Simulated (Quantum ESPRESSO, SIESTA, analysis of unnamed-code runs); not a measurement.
# Be_Ga in GaN (P6_3mc): how far do the levels depend on the k-points? (SIESTA), part 2 of 3

Question: at which Fermi levels does Be_Ga in GaN (P6_3mc) change its charge, and how much of the answer depends on the k-points? The model is a cell of 72 host atoms with 1 Ga taken out and 1 Be put in.

SIESTA 5.4.2; SIESTA numerical-orbital DFT, PBEsol, DZP basis, PseudoDojo 0.4.1 potentials converted to PSML; charged supercells in a uniform background, point-charge correction with alignment at far sites.

So far. Step 2 (Band edges): The gap at this level is 1.79 eV.

## (3) Relaxing each charge state

Level of this step: SIESTA numerical-orbital DFT, PBEsol, DZP basis, PseudoDojo 0.4.1 potentials converted to PSML; relaxation of all atoms of a defect supercell (SIESTA).

Each state starts from the atoms near the defect displaced at random, so that no symmetry of the ideal site is imposed. An odd electron count needs spin polarisation, and the total moment is held fixed to keep the state apart from its neighbours in spin. Charge 0 is shown in full.

File defect.fdf:

```
SystemName                      BeGa35N36
SystemLabel                     defect
NumberOfSpecies                 3
NumberOfAtoms                   72
%block ChemicalSpeciesLabel
  1   31 Ga
  2    7 N
  3    4 Be
%endblock ChemicalSpeciesLabel
LatticeConstant                 1.0 Ang
%block LatticeVectors
     9.608457000    -0.001719000     0.000000000
    -4.805718000     8.320308000     0.000000000
     0.000000000     0.000000000    10.426414000
%endblock LatticeVectors
AtomicCoordinatesFormat         Fractional
%block AtomicCoordinatesAndAtomicSpecies
     0.222210187     0.111123047     0.249480790  1
     0.115413915     0.221797785     0.501870933  1
     0.221647753     0.115877440     0.439076904  2
     0.111123042     0.222210286     0.187955034  2
     0.222210187     0.111123047     0.749480790  1
     0.111123146     0.222210286     0.999480742  1
     0.222210291     0.111123047     0.937954986  2
     0.107166542     0.217574634     0.690608099  2
     0.223965820     0.449788128     0.251528128  1
     0.109299917     0.558858729     0.501869127  1
     0.223796031     0.449390007     0.435339983  2
     0.111123042     0.555543619     0.187955034  2
     0.227863480     0.448048264     0.748013177  1
     0.111123146     0.555543619     0.999480742  1
     0.222210291     0.444456381     0.937954986  2
     0.105272307     0.553409031     0.688773133  2
     0.222210187     0.777789714     0.249480790  1
     0.111123146     0.888876953     0.499480742  1
     0.219802985     0.781211169     0.436889837  2
     0.111123042     0.888876953     0.187955034  2
     0.222210187     0.777789714     0.749480790  1
     0.111123146     0.888876953     0.999480742  1
     0.222210291     0.777789714     0.937954986  2
     0.111123042     0.888876953     0.687955034  2
     0.555543521     0.111123047     0.249480790  1
     0.449887302     0.226010828     0.501275734  1
     0.555543625     0.111123047     0.437954986  2
     0.444456375     0.222210286     0.187955034  2
     0.555543521     0.111123047     0.749480790  1
     0.444456479     0.222210286     0.999480742  1
     0.555543625     0.111123047     0.937954986  2
     0.439991006     0.220406099     0.691140150  2
     0.553247992     0.447092268     0.246745922  1
     0.443230767     0.559866167     0.498318446  3
     0.560873751     0.444756018     0.438342768  2
     0.443334034     0.551476239     0.191383841  2
     0.556549740     0.447313190     0.753681835  1
     0.444456479     0.555543619     0.999480742  1
     0.555543625     0.444456381     0.937954986  2
     0.444907364     0.550603977     0.687497552  2
     0.557516789     0.779014034     0.244956398  1
     0.443156482     0.884816015     0.502950994  1
     0.555347234     0.778087699     0.433175965  2
     0.444456375     0.888876953     0.187955034  2
     0.561014924     0.778374857     0.749423240  1
     0.444456479     0.888876953     0.999480742  1
     0.555543625     0.777789714     0.937954986  2
     0.449604508     0.889232331     0.686563491  2
     0.888876854     0.111123047     0.249480790  1
     0.777789813     0.222210286     0.499480742  1
     0.888876958     0.111123047     0.437954986  2
     0.777789709     0.222210286     0.187955034  2
     0.888876854     0.111123047     0.749480790  1
     0.777789813     0.222210286     0.999480742  1
     0.888876958     0.111123047     0.937954986  2
     0.777789709     0.222210286     0.687955034  2
     0.888876854     0.444456381     0.249480790  1
     0.781384112     0.553414886     0.500775008  1
     0.888876958     0.444456381     0.437954986  2
     0.777789709     0.555543619     0.187955034  2
     0.888876854     0.444456381     0.749480790  1
     0.777789813     0.555543619     0.999480742  1
     0.888876958     0.444456381     0.937954986  2
     0.774900460     0.550587683     0.685268635  2
     0.888876854     0.777789714     0.249480790  1
     0.774058543     0.889410184     0.496440825  1
     0.893357303     0.781442637     0.435035235  2
     0.777789709     0.888876953     0.187955034  2
     0.888876854     0.777789714     0.749480790  1
     0.777789813     0.888876953     0.999480742  1
     0.888876958     0.777789714     0.937954986  2
     0.774965821     0.885248540     0.684246800  2
%endblock AtomicCoordinatesAndAtomicSpecies
%block kgrid.MonkhorstPack
    1   0   0  0.25
    0   1   0  0.25
    0   0   1  0.25
%endblock kgrid.MonkhorstPack
XC.Functional                   GGA
XC.Authors                      PBEsol
PAO.BasisSize                   DZP
PAO.EnergyShift                 0.005 Ry
Mesh.Cutoff                     300 Ry
%block PAO.PolarizationScheme
  Be non-perturbative
%endblock PAO.PolarizationScheme
Spin                            polarized
%block DM.InitSpin
    11   0.200
    34   0.200
    35   0.200
    40   0.200
    43   0.200
%endblock DM.InitSpin
Spin.Fix                        true
Spin.Total                      1.0
OccupationFunction              FD
ElectronicTemperature           0.01 eV
MaxSCFIterations                150
SCF.MustConverge                true
SCF.Mixer.Method                Pulay
SCF.Mixer.Weight                0.1
SCF.Mixer.History               10
SCF.DM.Tolerance                3.0e-4
SCF.H.Tolerance                 3.0e-3 eV
WriteForces                     true
Charge.Mulliken                 end
SaveRho                         true
SaveElectrostaticPotential      true
Charge.Hirshfeld                end
Charge.Voronoi                  end
MD.TypeOfRun                    Broyden
MD.Steps                        90
MD.MaxForceTol                  0.04 eV/Ang
MD.MaxDispl                     0.15 Ang
WriteCoorStep                   true
AtomCoorFormatOut               Fractional
```

Run with:

```console
OMP_NUM_THREADS=1 siesta defect.fdf > defect.out
```

The log of the run:

```text
Version         : 5.4.2

                           ***********************
                           *  WELCOME TO SIESTA  *
                           ***********************

[...]
reinit: Reading from file defect.fdf

reinit: -----------------------------------------------------------------------
reinit: System Name: BeGa35N36
reinit: -----------------------------------------------------------------------
reinit: System Label: defect
reinit: -----------------------------------------------------------------------

[...]
initatom: Reading input for the pseudopotentials and atomic orbitals ----------
Species number:   1 Atomic number:   31 Label: Ga
Species number:   2 Atomic number:    7 Label: N
Species number:   3 Atomic number:    4 Label: Be

[... pseudopotential checks and orbital generation ...]

prinput: Basis input

PAO.BasisType split

%block ChemicalSpeciesLabel
    1   31 Ga                      # Species index, atomic number, species label
    2    7 N                       # Species index, atomic number, species label
    3    4 Be                      # Species index, atomic number, species label
%endblock ChemicalSpeciesLabel

%block PAO.Basis                 # Define Basis set
# WARNING: This information might be incomplete!
Ga                    4                    # Species label, number of l-shells
 n=4   0   2                         # n, l, Nzeta
   6.217      4.287
   1.000      1.000
 n=4   1   2                         # n, l, Nzeta
   8.738      6.186
   1.000      1.000
 n=3   2   1                         # n, l, Nzeta
   3.373
   1.000
 n=4   2   1                         # n, l, Nzeta
   8.738
   1.000
N                     2                    # Species label, number of l-shells
 n=2   0   2                         # n, l, Nzeta
   4.265      2.697
   1.000      1.000
 n=2   1   2 P   1                   # n, l, Nzeta, Polarization, NzetaPol
   5.254      3.313
   1.000      1.000
Be                    3                    # Species label, number of l-shells
 n=1   0   1                         # n, l, Nzeta
   2.014
   1.000
 n=2   0   2                         # n, l, Nzeta
   8.311      5.919
   1.000      1.000
 n=2   1   1                         # n, l, Nzeta
   8.311
   1.000
%endblock PAO.Basis

prinput: ----------------------------------------------------------------------

coor:   Atomic-coordinates input format  =     Fractional

[...]
siesta: System type = bulk

initatomlists: Number of atoms, orbitals, and projectors:     72  1104   926

[... echo of the settings ...]

siesta: k-grid: Number of k-points = 1
siesta: k-points from Monkhorst-Pack grid
siesta: k-cutoff (effective) =     4.803 Ang
siesta: k-point supercell and displacements
siesta: k-grid:     1     0     0      0.250
siesta: k-grid:     0     1     0      0.250
siesta: k-grid:     0     0     1      0.250

diag: Algorithm                                     = D&C
diag: Absolute tolerance                            =  0.100E-15
diag: Orthogonalization factor                      =  0.100E-05

superc: Internal auxiliary supercell:     5 x     5 x     3  =      75
superc: Number of atoms, orbitals, and projectors:   5400  82800  69450

                     ====================================
                        Begin Broyden opt. move =      0
                     ====================================

[...]
superc: Internal auxiliary supercell:     5 x     5 x     3  =      75
superc: Number of atoms, orbitals, and projectors:   5400  82800  69450

outcell: Unit cell vectors (Ang):
        9.608457   -0.001719    0.000000
       -4.805718    8.320308    0.000000
        0.000000    0.000000   10.426414

outcell: Cell vector modules (Ang)   :    9.608457    9.608457   10.426414
outcell: Cell angles (23,13,12) (deg):     90.0000     90.0000    120.0205
outcell: Cell volume (Ang**3)        :    833.4569
[...]
Initializing Density Matrix...

[...]
DM filled with atomic data (user-defined):

InitMesh: MESH = 90 x 90 x 120 = 972000
InitMesh: Mesh cutoff (required, used) =   300.000   323.243 Ry

[...]
iscf     Eharris(eV)        E_KS(eV)     FreeEng(eV)     dDmax     Ef_up Ef_dn(eV) dHmax(eV)
   scf:    1   -82794.983168   -83135.571543   -83135.578363  0.684599 -7.485762 -8.607249 13.451997
[...]
scf:    2   -83224.461953   -83182.638783   -83182.644168  0.045349 -6.911693 -8.061894 10.203550
[...]
scf:    3   -83253.509804   -83230.954960   -83230.955159  0.160546 -5.593444 -6.781228  2.875597
[...]
scf:    4   -83232.493187   -83232.007324   -83232.009592  0.102572 -5.510049 -6.820592  2.705157
[...]
scf:    5   -83232.637009   -83232.442807   -83232.444354  0.020761 -5.300768 -6.709383  1.541220
[...]
scf:    6   -83232.764044   -83232.621329   -83232.622416  0.021587 -5.040513 -6.736775  0.406575
[...]
scf:    7   -83232.669993   -83232.653423   -83232.654184  0.014197 -4.939801 -6.738114  0.396711
[...]
scf:    8   -83232.661679   -83232.660128   -83232.661081  0.009929 -4.951273 -6.751493  0.146020
[...]
scf:    9   -83232.660407   -83232.661271   -83232.662056  0.006387 -4.976591 -6.745825  0.200102
[...]
scf:   10   -83232.662903   -83232.662694   -83232.663556  0.005291 -5.002137 -6.748683  0.027171
[...]
scf:    1   -83233.813244   -83233.807146   -83233.808889  0.040181 -4.361454 -6.787703  0.141384
[...]
scf:    2   -83233.760773   -83233.793044   -83233.794499  0.017433 -4.337505 -6.782269  0.660494
[...]
scf:    3   -83233.809928   -83233.807869   -83233.809570  0.014660 -4.357543 -6.787000  0.011228
[...]
scf:    4   -83233.807899   -83233.807887   -83233.809588  0.000225 -4.357150 -6.787002  0.003080
[...]
scf:    5   -83233.807896   -83233.807892   -83233.809593  0.000047 -4.356991 -6.787016  0.002087
     spin moment: {S} , |S| = {        0.0        0.0    1.00000 }     1.00000

SCF Convergence by DM+H criterion
[...]
SCF cycle converged after 5 iterations

[...]
siesta: E_KS(eV) =           -83233.8079

siesta: Atomic forces (eV/Ang):
     1    0.007117   -0.010593   -0.011096
     2   -0.001866   -0.017131   -0.006675
     3   -0.008093   -0.021405   -0.011174
     4    0.004148   -0.012565   -0.003783
     5    0.006681    0.000957   -0.002603
     6   -0.000923   -0.001307   -0.000028
     7    0.002104    0.001720    0.001390
     8    0.004417   -0.005634   -0.005444
     9    0.009068   -0.007389    0.000086
    10    0.005488   -0.008929   -0.004574
[...]
68    0.006068   -0.000055    0.000468
    69   -0.001429    0.007585    0.013255
    70   -0.005608    0.003605    0.003795
    71   -0.005425    0.001550    0.010565
    72    0.004576    0.009745    0.009173
   Tot    0.016222   -0.033468    0.012458
   Max    0.024970
   Res    0.006497    sqrt( Sum f_i^2 / 3N )
   Max    0.024970    constrained

Stress tensor Voigt[x,y,z,yz,xz,xy] (kbar):       19.98       24.96       10.59        0.86       -0.07        4.80
[...]
outcoor: Relaxed atomic coordinates (fractional):
    0.22292482    0.11187124    0.24971425   1       1  Ga
    0.11583805    0.22921896    0.49907374   1       2  Ga
    0.22260839    0.11216937    0.43791129   2       3  N
    0.11230664    0.22421941    0.18861929   2       4  N
    0.22271512    0.11131519    0.74944985   1       5  Ga
    0.11151359    0.22407398    0.99961956   1       6  Ga
    0.22216659    0.11166870    0.93819850   2       7  N
    0.11130507    0.22217925    0.68780638   2       8  N
    0.22632967    0.44650366    0.25501814   1       9  Ga
    0.11544462    0.55611699    0.49912647   1      10  Ga
    0.23806293    0.45361313    0.44235874   2      11  N
    0.11216248    0.55510626    0.18850550   2      12  N
    0.22754290    0.44638431    0.74538815   1      13  Ga
    0.11158787    0.55535377    0.99952976   1      14  Ga
    0.22295842    0.44512327    0.93540877   2      15  N
    0.11130468    0.55539923    0.68773702   2      16  N
    0.22279101    0.77774698    0.24953595   1      17  Ga
    0.11111052    0.89045116    0.49965121   1      18  Ga
    0.22217184    0.77864765    0.43770957   2      19  N
    0.11154545    0.88932737    0.18783161   2      20  N
[...]
0.44383907    0.55719080    0.50229074   3      34  Be
[...]
0.77620641    0.55532454    0.99937521   1      62  Ga
[...]
0.77805313    0.55524348    0.68766295   2      64  N
    0.88902032    0.77759120    0.24948933   1      65  Ga
    0.77192712    0.88493461    0.49862789   1      66  Ga
    0.88939105    0.77845429    0.43768061   2      67  N
    0.77659412    0.88815524    0.18840169   2      68  N
    0.88895075    0.77714237    0.74902638   1      69  Ga
    0.77636308    0.88852823    0.99942377   1      70  Ga
    0.88867714    0.77779886    0.93784391   2      71  N
    0.77806230    0.88854021    0.68739010   2      72  N

[...]
siesta: Final energy (eV):
siesta:  Band Struct. =  -10898.728923
siesta:       Kinetic =   66820.162547
siesta:       Hartree =   21078.989882
[...]
siesta:         Exch. =  -21381.330560
siesta:         Corr. =   -1385.383022
[...]
siesta:   Exch.-corr. =  -22766.713582
siesta:  Ion-electron = -103675.271437
siesta:       Ion-ion =  -44690.975301
[...]
siesta:         Total =  -83233.807892
siesta:      Fermi_up =      -4.356991
siesta:      Fermi_dn =      -6.787016

siesta: Stress tensor (static) (eV/Ang**3):
siesta:     0.012473    0.002997   -0.000042
siesta:     0.002997    0.015581    0.000536
siesta:    -0.000042    0.000536    0.006611

siesta: Cell volume =        833.456888 Ang**3

siesta: Pressure (static):
siesta:                Solid            Molecule  Units
siesta:          -0.00012585         -0.00012744  Ry/Bohr**3
siesta:          -0.01155504         -0.01170140  eV/Ang**3
siesta:         -18.51320887        -18.74770283  kBar

[...]
mulliken: Qtot =      320.000

[...]
mulliken: Qtot =      319.000

Mulliken Atomic Populations:
Atom #   charge [q] valence [e]      Sz [e]  Species
     1     0.964121   12.035879   -0.003150  Ga
     2     0.855878   12.144122   -0.005224  Ga
     3    -0.902564    5.902564    0.036770  N
     4    -0.900413    5.900413    0.022608  N
     5     0.957726   12.042274   -0.002869  Ga
     6     0.915916   12.084084   -0.002629  Ga
     7    -0.902926    5.902926    0.017327  N
     8    -0.906091    5.906091    0.024452  N
     9     0.843526   12.156474   -0.005672  Ga
    10     0.872895   12.127105   -0.004032  Ga
    11    -0.820269    5.820269    0.060727  N
    12    -0.899334    5.899334    0.030354  N
    13     0.849395   12.150605   -0.003996  Ga
    14     0.916048   12.083952   -0.002969  Ga
    15    -0.898254    5.898254    0.021460  N
    16    -0.902977    5.902977    0.036294  N
    17     0.958977   12.041023   -0.003350  Ga
    18     0.889218   12.110782   -0.003641  Ga
    19    -0.902820    5.902820    0.039642  N
    20    -0.902306    5.902306    0.024683  N
[...]
34     0.773931    3.226069   -0.001571  Be
[...]
62     0.914195   12.085805   -0.003057  Ga
[...]
64    -0.905149    5.905149    0.030372  N
    65     0.964207   12.035793   -0.003185  Ga
    66     0.857919   12.142081   -0.005100  Ga
    67    -0.903330    5.903330    0.036935  N
    68    -0.899945    5.899945    0.022862  N
    69     0.958974   12.041026   -0.002660  Ga
    70     0.915307   12.084693   -0.002656  Ga
    71    -0.903418    5.903418    0.017066  N
    72    -0.905805    5.905805    0.023585  N
 Total     0.000000                1.000000

[...]
Job completed
```

Hardware: 1 MPI rank of Arm Neoverse V2, shared host.

The steps and moves of this run count from the displaced start.

The steps of the relaxation:

```tsv
step	energy less that of the first step (eV)	largest force (eV/Å)
0	0.0000	1.7379
1	-0.6039	1.2377
2	-0.9191	0.8371
3	-1.0676	0.4387
4	-1.1137	0.2360
5	-1.1328	0.1528
6	-1.1399	0.1129
7	-1.1434	0.0677
8	-1.1448	0.0272
```

The atoms that moved most (Å):

```tsv
atom	dx	dy	dz	length
N35	-0.149	0.061	0.038	0.166
N43	-0.001	-0.129	0.091	0.158
N11	0.117	0.035	0.073	0.142
N40	-0.025	0.040	-0.134	0.142
Ga41	-0.008	-0.042	0.100	0.109
Ga58	-0.095	0.021	-0.018	0.099
Ga37	-0.024	-0.009	-0.086	0.089
Ga33	0.016	-0.009	0.082	0.084
```

Neighbours of Be34 at the end:

```tsv
atom	distance (Å)
N40	1.798
N43	1.821
N11	1.822
N35	1.860
Ga45	3.103
Ga13	3.109
Ga37	3.131
Ga42	3.143
Ga9	3.150
Ga66	3.150
Ga10	3.150
Ga41	3.150
Ga2	3.151
Ga26	3.167
Ga58	3.167
Ga33	3.174
```

Energies on the run's own zero. States near gap, by row:

```tsv
spin	k	band	energy (eV)	filled by count
up	0	316	-7.144	1
up	0	317	-7.097	1
up	0	318	-7.074	1
up	0	319	-6.854	1
up	0	320	-6.83	1
up	0	321	-3.224	0
up	0	322	-2.523	0
up	0	323	-2.444	0
up	0	324	-2.184	0
down	0	315	-7.133	1
down	0	316	-7.1	1
down	0	317	-7.051	1
down	0	318	-7.043	1
down	0	319	-6.828	1
down	0	320	-6.746	0
down	0	321	-3.204	0
down	0	322	-2.494	0
down	0	323	-2.418	0
```

Spin density in the ac plane at fractional y = 0.556, through the centre, with atoms of Ga and N and Be within 0.45 Å of it.

Values in units of 1e-2 e/Å³, 13 rows by 16 columns, each cell a mean:
```
 0.0  0.0  0.0  0.1  0.1  0.0  0.0  0.0  0.0  0.2  0.0  0.0  0.0  0.0  0.1  0.0
 0.0  0.0  0.0  0.0  0.0  0.0  0.0  0.0  0.0  0.0  0.0  0.0  0.0  0.0  0.0  0.0
 0.0  0.0  0.0  0.0  0.0  0.0  0.0  0.0  0.0  0.0  0.0  0.0  0.0  0.0  0.0  0.0
 0.5  1.7  1.7  0.4  0.0  0.2  1.4  1.3  0.8  0.1  0.0  1.0  1.3  1.3  0.1  0.0
 0.3  0.9  1.6  0.4  0.0  0.3  1.8  2.3  1.2  0.1  0.0  0.6  0.9  1.1  0.1  0.0
 0.0  0.0  0.0  0.0  0.0  0.0  0.0  0.0  0.0  0.0  0.0  0.0  0.0  0.0  0.0  0.0
 0.0  0.2  0.1  0.2  0.2  0.0  0.1  0.0  0.4  0.4  0.0  0.1  0.1  0.0  0.2  0.1
 0.0  0.0  0.0  0.2  0.3  0.0  0.0  0.0  0.3  0.5  0.0  0.0 -0.1  0.0  0.2  0.1
 0.0  0.0  0.0  0.0  0.0  0.0  0.0  0.0  0.0  0.0  0.0  0.0  0.0  0.0  0.0  0.0
 0.1  0.3  0.3  0.1  0.0  0.0  0.3  0.2  0.2  0.0  0.0  0.3  0.2  0.2  0.0  0.0
 0.5  1.8  2.3  0.5  0.0  0.2  1.8  2.1  1.1  0.0  0.1  1.2  1.8  1.7  0.2  0.0
 0.1  0.1  0.2  0.1  0.0  0.0  0.1  0.1  0.1  0.0  0.0  0.1  0.1  0.2  0.0  0.0
 0.0  0.1  0.0  0.0  0.0  0.0  0.1  0.0  0.0  0.0  0.0  0.0  0.1  0.0  0.0  0.0
```
Columns run along a (9.6 Å), rows up along c (10.4 Å). Atoms in or near the plane, at fractional coordinates: Ga at (0.12, 0.50), N at (0.11, 0.19), Ga at (0.11, 0.00), N at (0.11, 0.69), Be at (0.44, 0.50), N at (0.44, 0.19), Ga at (0.44, 0.00), N at (0.44, 0.67), Ga at (0.77, 0.50), N at (0.78, 0.19), Ga at (0.78, 0.00), N at (0.78, 0.69).

Valence density in the ac plane at fractional y = 0.556, through the centre, with atoms of Ga and N and Be within 0.45 Å of it. It is the smooth field of the valence electrons, not physical close to the nuclei.

Ten steps, logarithmic in the rise over the least value, from '0' (0 e/Å³) to '9' (12 e/Å³), each cell a mean:
```
369984222369984222369984222
225542232225542232235532232
111111122111111122111111122
000000111000000111000000111
111111111111111111111111111
234432222223332222234432222
356664222346653222346664222
356664211356664211356664211
245653101246653100245653100
123432000124432000123431000
147863100113421000247852100
269895222228951122379884211
259984333226742233379983222
225642233211112233235632232
111111122110001222111111122
000000111100000111000000111
111111121111111121111111111
234432222233432222234432222
346664222346654222356654222
356664211356664211356664211
235653100245653100245643100
123432000123432000123431000
147862100147862100147862100
279894211279894211279894212
```
Columns run along a (9.6 Å), rows up along c (10.4 Å). Atoms in or near the plane, at fractional coordinates: Ga at (0.12, 0.50), N at (0.11, 0.19), Ga at (0.11, 0.00), N at (0.11, 0.69), Be at (0.44, 0.50), N at (0.44, 0.19), Ga at (0.44, 0.00), N at (0.44, 0.67), Ga at (0.77, 0.50), N at (0.78, 0.19), Ga at (0.78, 0.00), N at (0.78, 0.69).

(Continued in part 3 of 3.)

[Logs are printed without paths, hosts, clocks, repeated set-up lines and the standing remarks that a program may print on its own settings, such as how far it seeks lower states.]

[Hosts, paths, dates, database ids (printed as entryN), source tags and the programs' standing remarks are cut or masked in the printed files.]

[For some hosts the program warned that the k-mesh of the response run may be too coarse for force constants and the static dielectric constant; such warnings are not shown here.]

[Charge tables in the logs are Mulliken or Hirshfeld populations, whose sizes and signs can differ; where basis functions stand at a vacancy, SIESTA counts their charge against the missing atom's valence.]

[In relaxation paths of CP2K, step 0 can be the structure after the first move, since the trajectory file begins there, and the last row can be the final structure solved once more.]

[This study's Quantum ESPRESSO runs used version 7.5.]
